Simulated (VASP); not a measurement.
# Input and output of a VASP PBE single-point calculation on KHO (strained database structure)

INCAR

```
ENCUT = 520
LWAVE = .FALSE.
LREAL = .FALSE.
EDIFF = 1E-7
GGA = PE
SIGMA = 0.02
LCHARG = .FALSE.
ISMEAR = -1
PREC = Accurate
NBANDS = 25
NELM = 120
IBRION = -1
NSW = 0
ISIF = 2
LASPH = .TRUE.
```

KPOINTS

```
KPOINTS created by Atomic Simulation Environment
0
Gamma
8 6 6
0 0 0
```

KPOINTS_OPT

```
special points
8
Reciprocal
0.0000000000 0.0000000000 0.0000000000 1
0.0000000000 0.5000000000 0.0000000000 1
0.0000000000 0.5000000000 0.5000000000 1
0.0000000000 0.0000000000 0.5000000000 1
-0.5000000000 0.0000000000 0.5000000000 1
-0.5000000000 0.5000000000 0.5000000000 1
-0.5000000000 0.5000000000 0.0000000000 1
-0.5000000000 0.0000000000 0.0000000000 1
```

POSCAR

```
K  H  O
 1.0000000000000000
     3.9345243996999999    0.0000000000000000   -0.0236954883000000
     0.0000000000000000    3.9781835765000002    0.0000000000000000
    -1.9261893164999999    0.0000000000000000    5.2679028977000000
 K   H   O
   2   2   2
Cartesian
  0.0130651831305783  0.9456070372089573  1.4702348211423166
  1.9952699000694216  2.9346988254589577  3.7739725882576827
  0.0383489847635230  0.4125112759007548  4.8933852140630618
  1.9699860984364765  2.4016030641507546  0.3508221953369383
  0.0279643765626293  1.0310912228975051  4.1432024315089517
  1.9803707066373712  3.0201830111475054  1.1010049778910493
```

VASP ran with the recommended PBE PAW datasets (32 valence electrons in the cell).

Command

```
mpirun -np 1 vasp_std
```

OSZICAR

```
N       E                     dE             d eps       ncg     rms          rms(c)
DAV:   1     0.235916850815E+03    0.23592E+03   -0.15746E+04  5200   0.120E+03
DAV:   2    -0.154299651115E+02   -0.25135E+03   -0.23842E+03  6614   0.344E+02
DAV:   3    -0.310568118996E+02   -0.15627E+02   -0.15547E+02  8546   0.736E+01
DAV:   4    -0.314105570987E+02   -0.35375E+00   -0.35339E+00  7367   0.957E+00
DAV:   5    -0.314159299649E+02   -0.53729E-02   -0.53725E-02  7736   0.106E+00    0.120E+01
DAV:   6    -0.268370710305E+02    0.45789E+01   -0.13909E+01  6403   0.217E+01    0.649E+00
DAV:   7    -0.267912792494E+02    0.45792E-01   -0.10089E+00  7102   0.474E+00    0.428E+00
DAV:   8    -0.267482237113E+02    0.43056E-01   -0.56482E-01  6424   0.430E+00    0.115E+00
DAV:   9    -0.267246157292E+02    0.23608E-01   -0.96346E-02  7064   0.164E+00    0.314E-01
DAV:  10    -0.267263831911E+02   -0.17675E-02   -0.12288E-02  6104   0.645E-01    0.103E-01
DAV:  11    -0.267267148609E+02   -0.33167E-03   -0.89965E-04  6592   0.168E-01    0.722E-02
DAV:  12    -0.267268816839E+02   -0.16682E-03   -0.25444E-04  5526   0.111E-01    0.260E-02
DAV:  13    -0.267268808598E+02    0.82406E-06   -0.24123E-05  7000   0.350E-02    0.852E-03
DAV:  14    -0.267268829322E+02   -0.20724E-05   -0.53741E-06  6154   0.146E-02    0.267E-03
DAV:  15    -0.267268832638E+02   -0.33164E-06   -0.58245E-07  6624   0.494E-03    0.905E-04
DAV:  16    -0.267268833321E+02   -0.68227E-07   -0.13836E-07  4722   0.238E-03
   1 F= -.26726883E+02 E0= -.26726883E+02  d E =-.937686E-13
       N       E                     dE             ncg
DAV:   1     0.573711703162E+04   -0.74025E+04      400
DAV:   2     0.389976110598E+04   -0.18374E+04      465
DAV:   3     0.376372929979E+04   -0.13603E+03      671
DAV:   4     0.375997620609E+04   -0.37531E+01      559
DAV:   5     0.375991773299E+04   -0.58473E-01      608
DAV:   6     0.375991691039E+04   -0.82260E-03      560
DAV:   7     0.375991689347E+04   -0.16920E-04      608
DAV:   8     0.375991689324E+04   -0.22948E-06      504
DAV:   9     0.375991689323E+04   -0.56116E-08      416
```

From OUTCAR

```
k-points           NKPTS =    104   k-points in BZ     NKDIM =    104   number of bands    NBANDS=     25

   NELECT =      32.0000    total number of electrons

   dimension x,y,z NGX =    30 NGY =   30 NGZ =   42
   dimension x,y,z NGXF=    60 NGYF=   60 NGZF=   84

  energy-cutoff  :      520.00
  volume of cell :       82.27
      direct lattice vectors                 reciprocal lattice vectors
     3.934524400  0.000000000 -0.023695488     0.254721244  0.000000000  0.093137886
     0.000000000  3.978183577  0.000000000     0.000000000  0.251371004  0.000000000
    -1.926189316  0.000000000  5.267902898     0.001145758  0.000000000  0.190247802

 k-points in reciprocal lattice and weights: KPOINTS created by Atomic Simulation Env
   0.00000000  0.00000000  0.00000000       0.003
   0.12500000  0.00000000  0.00000000       0.007
   0.25000000  0.00000000  0.00000000       0.007
   0.37500000  0.00000000  0.00000000       0.007
   0.50000000  0.00000000  0.00000000       0.003
   0.00000000  0.16666667  0.00000000       0.007
   0.12500000  0.16666667  0.00000000       0.014
   0.25000000  0.16666667  0.00000000       0.014
   ...

 E-fermi :  -0.1230

 k-point     1 :       0.0000    0.0000    0.0000
  band No.  band energies     occupation
      1     -28.8894      2.00000
      2     -28.7682      2.00000
      3     -17.7832      2.00000
      4     -17.1078      2.00000
      5     -12.7415      2.00000
      6     -12.4139      2.00000
      7     -12.3147      2.00000
      8     -12.2176      2.00000
      9     -12.1308      2.00000
     10     -12.1194      2.00000
     11      -4.6490      2.00000
     12      -4.5905      2.00000
     13      -1.0955      2.00000
     14      -1.0491      2.00000
     15      -0.9029      2.00000
     16      -0.6613      2.00000
     17       3.2658      0.00000
     18       5.4826      0.00000
     19       6.8352      0.00000
     20       7.0500      0.00000
     21       7.5023      0.00000
     22       8.6084      0.00000
     23       8.9313      0.00000
     24       9.3034      0.00000
     25       9.7178      0.00000

 k-point     2 :       0.1250    0.0000    0.0000
  band No.  band energies     occupation
      1     -28.8826      2.00000
      2     -28.7696      2.00000
      3     -17.7976      2.00000
      4     -17.1115      2.00000
      5     -12.7265      2.00000
      6     -12.3975      2.00000
      7     -12.3373      2.00000
      8     -12.2100      2.00000
      9     -12.1298      2.00000
     10     -12.1227      2.00000
     11      -4.6653      2.00000
     12      -4.6088      2.00000
     13      -1.2551      2.00000
     14      -1.0711      2.00000
     15      -0.9316      2.00000
     16      -0.7672      2.00000
     17       3.6224      0.00000
     18       5.7159      0.00000
     19       6.9877      0.00000
     20       7.1240      0.00000
     21       7.6186      0.00000
     22       8.4709      0.00000
     23       8.5311      0.00000
     24       9.3363      0.00000
     25       9.6038      0.00000

 k-point     3 :       0.2500    0.0000    0.0000
  band No.  band energies     occupation
      1     -28.8650      2.00000
      2     -28.7744      2.00000
      3     -17.8321      2.00000
      4     -17.1209      2.00000
      5     -12.6798      2.00000
      6     -12.3776      2.00000
      7     -12.3505      2.00000
      8     -12.2053      2.00000
      9     -12.1436      2.00000
     10     -12.1336      2.00000
     11      -4.7047      2.00000
     12      -4.6504      2.00000
     13      -1.5703      2.00000
     14      -1.1311      2.00000
     15      -1.0200      2.00000
     16      -0.9881      2.00000
     17       4.4982      0.00000
     18       6.2526      0.00000
     19       7.2555      0.00000
     20       7.3792      0.00000
     21       7.6099      0.00000
     22       8.0237      0.00000
     23       8.6248      0.00000
     24       9.3462      0.00000
     25       9.5669      0.00000

 k-point     4 :       0.3750    0.0000    0.0000
  band No.  band energies     occupation
      1     -28.8440      2.00000
      2     -28.7826      2.00000
      3     -17.8670      2.00000
      4     -17.1306      2.00000
      5     -12.6155      2.00000
      6     -12.3840      2.00000
      7     -12.3004      2.00000
      8     -12.2361      2.00000
      9     -12.1677      2.00000
     10     -12.1529      2.00000
     11      -4.7420      2.00000
     12      -4.6897      2.00000
     13      -1.8229      2.00000
     14      -1.2816      2.00000
     15      -1.1280      2.00000
     16      -1.0853      2.00000
     17       5.5411      0.00000
     18       6.5742      0.00000
     19       7.0285      0.00000
     20       7.5449      0.00000
     21       7.7922      0.00000
     22       8.2413      0.00000
     23       9.0529      0.00000
     24       9.4859      0.00000
     25       9.5949      0.00000

 k-point     5 :       0.5000    0.0000    0.0000
  band No.  band energies     occupation
      1     -28.8328      2.00000
      2     -28.7884      2.00000
      3     -17.8816      2.00000
      4     -17.1348      2.00000
      5     -12.5845      2.00000
      6     -12.3510      2.00000
      7     -12.2957      2.00000
      8     -12.2720      2.00000
      9     -12.1721      2.00000
     10     -12.1672      2.00000
     11      -4.7563      2.00000
     12      -4.7057      2.00000
     13      -1.9148      2.00000
     14      -1.3683      2.00000
     15      -1.1503      2.00000
     16      -1.1202      2.00000
     17       6.3370      0.00000
     18       6.4052      0.00000
     19       6.7928      0.00000
     20       7.4052      0.00000
     21       8.1027      0.00000
     22       8.8179      0.00000
     23       8.9268      0.00000
     24       9.3570      0.00000
     25      10.0130      0.00000

 k-point     6 :       0.0000    0.1667    0.0000
  band No.  band energies     occupation
      1     -28.8776      2.00000
      2     -28.7725      2.00000
      3     -17.7497      2.00000
      4     -17.1683      2.00000
      5     -12.7032      2.00000
      6     -12.3957      2.00000
      7     -12.2994      2.00000
      8     -12.2149      2.00000
      9     -12.1718      2.00000
     10     -12.1475      2.00000
     11      -4.7257      2.00000
     12      -4.6190      2.00000
     13      -1.1325      2.00000
     14      -1.0931      2.00000
     15      -1.0678      2.00000
     16      -0.7613      2.00000
     17       3.7916      0.00000
     18       5.7108      0.00000
     19       6.6756      0.00000
     20       7.0217      0.00000
     21       8.2317      0.00000
     22       8.4581      0.00000
     23       8.8247      0.00000
     24       9.3328      0.00000
     25       9.8448      0.00000

 k-point     7 :       0.1250    0.1667    0.0000
  band No.  band energies     occupation
      1     -28.8714      2.00000
      2     -28.7735      2.00000
      3     -17.7594      2.00000
      4     -17.1675      2.00000
      5     -12.6871      2.00000
      6     -12.4192      2.00000
      7     -12.2991      2.00000
      8     -12.2212      2.00000
      9     -12.1794      2.00000
     10     -12.1402      2.00000
     11      -4.7303      2.00000
     12      -4.6349      2.00000
     13      -1.3162      2.00000
     14      -1.0914      2.00000
     15      -1.0156      2.00000
     16      -0.8303      2.00000
     17       4.0721      0.00000
     18       5.9165      0.00000
     19       6.8078      0.00000
     20       7.1464      0.00000
     21       7.9716      0.00000
     22       8.4502      0.00000
     23       8.5952      0.00000
     24       9.4099      0.00000
     25       9.8158      0.00000

 k-point     8 :       0.2500    0.1667    0.0000
  band No.  band energies     occupation
      1     -28.8555      2.00000
      2     -28.7770      2.00000
      3     -17.7833      2.00000
      4     -17.1659      2.00000
      5     -12.6436      2.00000
      6     -12.4612      2.00000
      7     -12.2870      2.00000
      8     -12.2344      2.00000
      9     -12.2189      2.00000
     10     -12.1346      2.00000
     11      -4.7400      2.00000
     12      -4.6728      2.00000
     13      -1.5456      2.00000
     14      -1.1527      2.00000
     15      -1.0238      2.00000
     16      -0.9802      2.00000
     17       4.8040      0.00000
     18       6.3146      0.00000
     19       7.1359      0.00000
     20       7.3406      0.00000
     21       7.5001      0.00000
     22       8.3079      0.00000
     23       8.7399      0.00000
     24       9.4470      0.00000
     25       9.8341      0.00000

 ...

  Total        0.8034747      1.0773533      1.3612168      0.0000000      0.0000000      0.0076394
  in kB       15.6467935     20.9802808     26.5082135      0.0000000      0.0000000      0.1487697
  external PRESSURE =      21.0450959 kB  Pullay stress =       0.0000000 kB

 POSITION                                       TOTAL-FORCE (eV/Angst)
 -----------------------------------------------------------------------------------
      0.01307      0.94561      1.47023         0.000171     -0.011116      0.038746
      1.99527      2.93470      3.77397        -0.000171     -0.011116     -0.038746
      0.03835      0.41251      4.89339         0.004882     -0.373818      0.442292
      1.96999      2.40160      0.35082        -0.004882     -0.373818     -0.442292
      0.02796      1.03109      4.14320        -0.005656      0.384934     -0.405556
      1.98037      3.02018      1.10100         0.005656      0.384934      0.405556
 -----------------------------------------------------------------------------------
    total drift:                                0.000000      0.000116      0.000000

  FREE ENERGIE OF THE ION-ELECTRON SYSTEM (eV)
  ---------------------------------------------------
  free  energy   TOTEN  =       -26.7268833321 eV

  energy  without entropy=      -26.7268833321  energy(sigma->0) =      -26.72688333
```

* gap between bands v and c: 3.90 eV
* least direct gap: 3.93 eV
* pressure: 2.1 GPa
* largest force: 0.58 eV/Å

Band v is the last that the valence electrons fill when counted band by band, and c is the next.

The run took about 3.6 min on one core of a shared host (Intel Xeon Platinum 8488C) and held 0.4 GiB at most.
